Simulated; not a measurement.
# How NiSb stores the work of compression

Computed with DFT PBEsol, scalar-relativistic, plane waves, PAW. Settings: 420 eV cutoff, 12×12×8 k-mesh, Gaussian smearing of 0.10 eV, no spin polarisation.

The relaxed crystal:

```yaml
crystal:
  lattice:
    - [3.91594, 0.00000, 0.00000]
    - [-1.95797, 3.39130, 0.00000]
    - [0.00000, 0.00000, 5.07030]
  atoms:
    - { symbol: Ni, position: [0.00000, 0.00000, 0.00000] }
    - { symbol: Ni, position: [0.00000, 0.00000, 0.50000] }
    - { symbol: Sb, position: [0.33333, 0.66667, 0.25000] }
    - { symbol: Sb, position: [0.66667, 0.33333, 0.75000] }
```

Cell and atoms were relaxed at each target pressure within the start's symmetry (P6_3/mmc), at zero temperature; other phases can be more stable under pressure. H = E + PV with P the target; E is the free energy at the smearing used, whose derivative the pressure is, per atom and counted from zero pressure. Spin polarisation was left out, and a magnetic state may lie lower. The mesh named is that at zero pressure; some other pressures ran on another.

| P (GPa) | V (Å³/atom) | E − E0 (meV) | H − H0 (meV) |
| --- | --- | --- | --- |
| 0 | 16.834 | 0.0 | 0.0 |
| 2 | 16.589 | 1.5 | 208.6 |
| 5 | 16.258 | 8.6 | 516.0 |
| 10 | 15.778 | 30.8 | 1015.6 |
| 20 | 14.997 | 102.6 | 1974.7 |
| 40 | 13.893 | 304.3 | 3772.9 |

Problem. Thermodynamics gives dH/dP = V along a relaxed path. Integrate V over P by the trapezoid rule and compare with the computed enthalpies.

Solution. With 1 eV/Å³ = 160.22 GPa, each step adds the mean volume times ΔP / 160.22:
```tsv
P (GPa)	∫V dP (meV)	H − H0 (meV)	difference (meV)
2	208.6	208.6	0.0
5	516.1	516.0	0.1
10	1016.0	1015.6	0.4
20	1976.4	1974.7	1.7
40	3779.6	3772.9	6.7
```

V(P) curves upward, so the trapezoid rule runs high; integrating a smooth curve through the same points (P as a polynomial of degree 4 in ln V) puts that excess at about 6.4 meV at 40 GPa, against the 6.7 meV found.

Problem. At 40 GPa, how much of the enthalpy change is stored energy and how much is the PV term?

Solution. E rises by 304 meV/atom and PV is 40 × 13.893 / 160.22 = 3469 meV/atom, so PV makes 92 % of ΔH. So between rival structures at high pressure a small difference in volume can outweigh the difference in energy: 1 % of this volume is worth 34.7 meV/atom at this pressure.

Problem. What bulk modulus do the lowest pressures give?

Solution. From the pressures that the runs reached, -2.00 GPa (17.104 Å³) and 2.00 GPa (16.589 Å³), B = −ΔP/Δln V = 4.00 / 0.0306 = 131 GPa, a mean over that range.

Run times: 7 of the runs behind this (inputs of 4 atoms) took 43 to 68 s of wall time each (median 53 s), on one thread of Arm Neoverse V2 or Intel Xeon Platinum 8259CL (Skylake/Cascade Lake). For example: PBEsol cell relaxation, 68 s. Launch command: `dft run input.yaml --threads 1 --pin off --max-ram 2560MiB --backend cpu --events-out ev --progress --plain --runs-dir out`. The hosts were shared with other jobs. The program was a development build.
